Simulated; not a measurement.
Theory: DFT PBE, scalar-relativistic, plane waves, PAW. Settings: cutoff 420 eV, Γ-centred meshes spaced at most about 0.3 Å⁻¹, and about 0.25 Å⁻¹ or finer for metals (2π included), Gaussian smearing. No spin polarisation in the final relaxations.

All energies are static (0 K, no zero-point motion). Lower structures may exist.

Question: Which of these relaxed structures of SbS is the lowest in energy?
A. Space group P-1 (No. 2), triclinic, a = 4.071 Å, b = 4.808 Å, c = 10.327 Å, α = 85.1°, β = 87.5°, γ = 90.0°. Sb has 1 S at 2.42 Å and 2 S at 2.84 Å; S has 1 Sb at 2.42 Å and 2 Sb at 2.84 Å.
B. Space group Immm (No. 71), orthorhombic, a = 3.567 Å, b = 4.583 Å, c = 5.734 Å. Around Sb lie 6 S at 2.87–2.90 Å; around S lie 6 Sb at 2.87–2.90 Å.
C. Space group Fm-3m (No. 225), cubic, a = 5.785 Å. Sb has 6 S at 2.89 Å; S has 6 Sb at 2.89 Å.
D. Space group Pm-3m (No. 221), cubic, a = 3.486 Å. Sb is surrounded by 8 S at 3.02 Å and 6 Sb at 3.49 Å; S has 8 Sb at 3.02 Å and 6 S at 3.49 Å.

Answer: A. It has space group P-1 (No. 2); the next, B, with space group Immm (No. 71), lies 96 meV/atom higher. Counting S atoms around Sb (those within 1.25 times the shortest such distance or 1.15 times the sum of covalent radii; a plus sign parts nearer from farther groups), the lowest has Sb 1+2 and the next has Sb 6.

No dispersion correction is applied, so the spacing and binding between layers, chains or molecules are poorly described (P-1), and this can change margins and order among such cells. These runs have no spin–orbit coupling, which can matter for Sb. In Immm, Fm-3m, Pm-3m an odd number of electrons in the primitive cell allows no gap without spin; a larger cell or a magnetic state could open one. A magnetic state wasn't ruled out in cells without spin, among them Fm-3m. The P-1 cell at 50.3 Å³/atom was relaxed from a Materials Project cell. Cells relaxed within their symmetry can be saddle points. Some types were kept out of the candidates beforehand, so the set may lack a known form.

Time and hardware: 4 of the runs behind this (PBE cell relaxation; inputs of 2 to 4 atoms) took 37 s to 28 min of wall time each, on one thread of AMD EPYC (Zen 3). Launch command: `dft run input.yaml --threads 1 --pin off --max-ram 2560MiB --backend cpu --events-out ev --progress --plain --runs-dir out`. The hosts were shared with other jobs. The program was a development build.
